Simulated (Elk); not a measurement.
**RuAl and the effect of the volume of the cell**

```cif
data_structure
_symmetry_space_group_name_H-M 'Pm-3m'
_symmetry_Int_Tables_number 221
_cell_length_a 2.9916
_cell_length_b 2.9916
_cell_length_c 2.9916
_cell_angle_alpha 90.000
_cell_angle_beta 90.000
_cell_angle_gamma 90.000
_cell_volume 26.77
loop_
_atom_site_label
_atom_site_type_symbol
_atom_site_symmetry_multiplicity
_atom_site_Wyckoff_symbol
_atom_site_fract_x
_atom_site_fract_y
_atom_site_fract_z
_atom_site_occupancy
Ru1 Ru 1 b 0.50000 0.50000 0.50000 1
Al1 Al 1 a 0.00000 0.00000 0.00000 1
```

Kept alike: task band structure; functional PBEsol; k mesh 9 × 9 × 9; occupations fermi-dirac, width 0.05 eV; no spin polarisation. Program: Elk, all-electron APW+lo. The mesh is that of the run's cell of 2 atoms. No spin-orbit coupling.

| volume of cell, f (times the cell shown) | free energy over the lowest row (meV/atom) |
| --- | --- |
| 0.85 | 222.95 |
| 0.9 | 78.81 |
| 0.95 | 11.25 |
| 1 | 0.00 |
| 1.05 | 32.95 |
| 1.1 | 98.61 |

The cell shown is the unstrained one; x, y and z are its Cartesian axes; atoms keep their fractions. For a metal such a mesh leaves the last digits unconverged.

Q: What does the volume of the cell change here?

A: The free energy is lowest at 1, and 222.95 meV an atom higher at 0.85.

The lowest sampled energy is at 1, but the neighbouring points are uneven: 11.25 meV/atom at 0.95 against 32.95 at 1.05. This suggests that the true minimum lies slightly below the volume of the cell shown, so that cell is probably under mild tension with this functional. The curve also stiffens steadily on compression, as expected for an anharmonic binding curve. The higher cost at 1.1 than at 0.9 reflects the offset minimum, not a softer response to compression.

The balance is between Ru d–Al sp hybridisation together with metallic cohesion, which weaken as the atoms move apart, and the kinetic energy and Pauli repulsion of overlapping electron shells, which rise quickly as they are pushed together. Both sites are fixed by symmetry in this ordered cubic structure, so no internal relaxation could soften the response to uniform scaling. The curve supports a preferred volume within this structure, but does not test its stability against shear or decomposition into other phases.

Time and hardware: 6 timed runs behind this (PBEsol band structure; inputs of 2 atoms) took 12 to 14 s of wall time each (median 13 s), on 2 threads of Arm Neoverse V1. Launch command: `OMP_NUM_THREADS=2 elk`. The hosts were shared, so the times are rough.
